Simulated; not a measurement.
Input and command of a calculation (plane waves; scalar-relativistic PAW potentials unless the input names others):

```yaml
crystal:
  lattice:
    - [0.0, 3.4275, 3.4275]
    - [3.3418125, 0.0, 3.4275]
    - [3.3418125, 3.4275, 0.0]
  atoms:
    - { symbol: Rb, position: [0.0, 0.0, 0.0] }
    - { symbol: Br, position: [0.5, 0.5, 0.5] }
basis:
  ecutwfc: 420
kpoints:
  mp_grid: { grid: [6, 6, 6] }
hamiltonian:
  xc: pbe96
scf:
  occupations: { method: gaussian, width: 0.05 }
  max_iter: 80
output:
  forces: true
  eigenvalues: true
  stress: true
```

```bash
dft run input.yaml --threads 1 --pin off --max-ram 1228MiB --backend cpu --events-out ev --progress --plain --runs-dir out
```

Question: What will the program do with this input?

Answer: The program refuses it, because of an unknown functional (hamiltonian.xc: "lda" → "pbe96"). With the sound run's settings it is accepted.

Abridged log:
```
Error: YAML parse error: error: line 14 column 7: hamiltonian.xc: unknown variant `pbe96`, expected one of `lda`, `lda-pw`, `pw92`, `pbe`, `pbesol`, `rpbe`, `revpbe`, `blyp`, `pbe0`, `revpbe0`, `b3lyp`, `b3lyp5`, `hse06`, `wpbeh`, `hiss`, `lc_wpbe`, `cam_b3lyp`, `hf`, `r2scan`, `r2scanh`, `r2scan0`, `r2scan50`
  --> <input>:14:7
   |
12 |   mp_grid: { grid: [6, 6, 6] }
13 | hamiltonian:
14 |   xc: pbe96
   |       ^ hamiltonian.xc: unknown variant `pbe96`, expected one of `lda`, `lda-pw`, `pw92`, `pbe`, `pbesol`, `rpbe`, `revpbe`, `blyp`, `pbe0`, `revpbe0`, `b3lyp`, `b3lyp5`, `hse06`, `wpbeh`, `hiss`, `lc_wpbe`, `cam_b3lyp`, `hf`, `r2scan`, `r2scanh`, `r2scan0`, `r2scan50`
15 | scf:
16 |   occupations: { method: gaussian, width: 0.05 }
   |
```